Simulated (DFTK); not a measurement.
TlBr in DFTK: convergence with smearing width

TlBr:

```
Tl Br
1.0
     3.92621    0.00000    0.00000
     0.00000    3.92621    0.00000
     0.00000    0.00000    3.92621
Tl Br
1 1
Direct
  0.00000 0.00000 0.00000
  0.50000 0.50000 0.50000
```

The cell isn't the ideal one: cell squeezed.

- Program: DFTK 0.8.2
- Task: convergence study
- Functional: PBE
- Potentials or basis: dojo.nc.sr.pbe.v0_4_1.standard.upf (PBE)
- Cutoff: 844 eV
- k mesh: 4 × 4 × 4
- Occupations: fermi-dirac, width 0.5 eV
- Spin: no spin polarisation

These are the settings of the first run; the series varies smearing width, with any setting tied to it.

Hardware: 1 thread of AMD EPYC 9R45 96-Core Processor (Zen 5), with other jobs on the host.

Task: The values tried are 0.5 eV, 0.3 eV, 0.2 eV, 0.1 eV, 0.05 eV, 0.025 eV, 0.01 eV, loosest first. From which on does the energy stay within 1 meV/atom of the tightest run that finished?

Result: From 0.2 eV on.

| smearing width | energy less the tightest run, at zero smearing (meV/atom) | pressure (GPa) | gap on the mesh (eV) | SCF cycles |
| --- | --- | --- | --- | --- |
| 0.5 eV | 31.64 | 2.41 | 1.772 | 11 |
| 0.3 eV | 4.67 | 2.45 | 1.748 | 11 |
| 0.2 eV | 0.74 | 2.48 | 1.744 | 11 |
| 0.1 eV | 0.01 | 2.50 | 1.743 | 11 |
| 0.05 eV | 0.00 | 2.50 | 1.743 | 11 |
| 0.025 eV | 0.00 | 2.50 | 1.743 | 11 |
| 0.01 eV | 0.00 | 2.50 | 1.743 | 12 |

Against the tightest run, the pressure stays within 0.1 GPa from 0.5 eV on; the gap on the mesh stays within 0.01 eV from 0.3 eV on. The tightest run that finished is the yardstick and may itself not be fully converged.

Caveat, for the tightest run too: spin-orbit coupling is left out, which as a rule narrows the gap of such compounds by several tenths of an eV.

Run times: 7 timed runs behind this needed 9.2 to 10 s of wall time each (median 9.3 s), on one thread of AMD EPYC 9R45 (Zen 5). Launch command: `julia --threads=1 run.jl`. The machines were shared with other jobs.
